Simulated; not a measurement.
# Energies and gaps of 2 cells of GeS

2 cells of GeS were relaxed with r2SCAN+rVV10 in a plane-wave code. No spin polarisation and no zero-point or thermal motion.

database Pnma (8 atoms):
Space group Pnma (No. 62). a = 10.608 Å, b = 3.608 Å, c = 4.422 Å, α = 90.00°, β = 90.00°, γ = 90.00°
```
atom  site  symmetry       x       y       z
  Ge    4c       .m.  0.1251  0.2500  0.1282
   S    4c       .m.  0.8472  0.2500  0.5119
```

database Cmcm (4 atoms):
Space group Cmcm (No. 63). a = 3.853 Å, b = 10.854 Å, c = 3.843 Å, α = 90.00°, β = 90.00°, γ = 90.00°
```
atom  site  symmetry       x       y       z
  Ge    4c       m2m  0.0000  0.1355  0.7500
   S    4c       m2m  0.0000  0.3525  0.7500
```

Energies are counted from the lowest cell, each relaxed with the functional named (k spacing about 0.3 1/Å); gaps are on the r2SCAN+rVV10 cells (d direct, i indirect).
```tsv
structure	space group	volume (Å³/atom)	E, r2SCAN+rVV10 (meV/atom)	gap, PBE (eV)	gap, r2SCAN (eV)	gap, HSE06 (eV)	gap, PBE0 (eV)
database Pnma (8 atoms)	Pnma	21.16	0	1.10 d (Γ)	1.30 d (Γ)	1.69 d (Γ)	2.36 d (Γ)
database Cmcm (4 atoms)	Cmcm	20.09	67	0.40 i (T–Y (0.33) → Y)	0.54 i (T–Y (0.32) → Y)	0.83 i (T–Y (0.32) → Y)	1.37 i (T–Y (0.32) → Y)
```

Among these cells the lowest with r2SCAN+rVV10 is database Pnma (8 atoms), 67 meV an atom below the next, database Cmcm (4 atoms). Other structures, not computed here, could lie lower.

Against database Pnma (8 atoms) (HSE06 gap 1.69 eV): database Cmcm (4 atoms) -0.86 eV at -5.1 % volume.

The runs are scalar-relativistic, without spin-orbit coupling.

Where an edge lies off the special points, it is a point of the mesh or the k point where a search put PBE's edge or least direct gap, reused for the other functionals, whose own edges may lie a little apart.

The meshes of the hybrids are coarse, so their gaps aren't converged to the digits shown.

Run times: 14 timed runs behind this (inputs of 4 to 8 atoms) took 8.1 s to 4.3 min of wall time each (median 69 s), on 2 to 4 threads of Arm Neoverse V1 or Arm Neoverse V2. For example: PBE band structure (2 runs), 8.1 to 14 s each; r2SCAN single point (2 runs), 14 to 19 s each; r2SCAN+rVV10 relaxation (2 runs), 59 to 79 s each; HSE06 single point (2 runs), 2 to 3.6 min each; PBE0 single point (2 runs), 2 to 3.9 min each. This isn't a like-for-like benchmark. The hosts were shared, so the times are rough. The program was a development build.
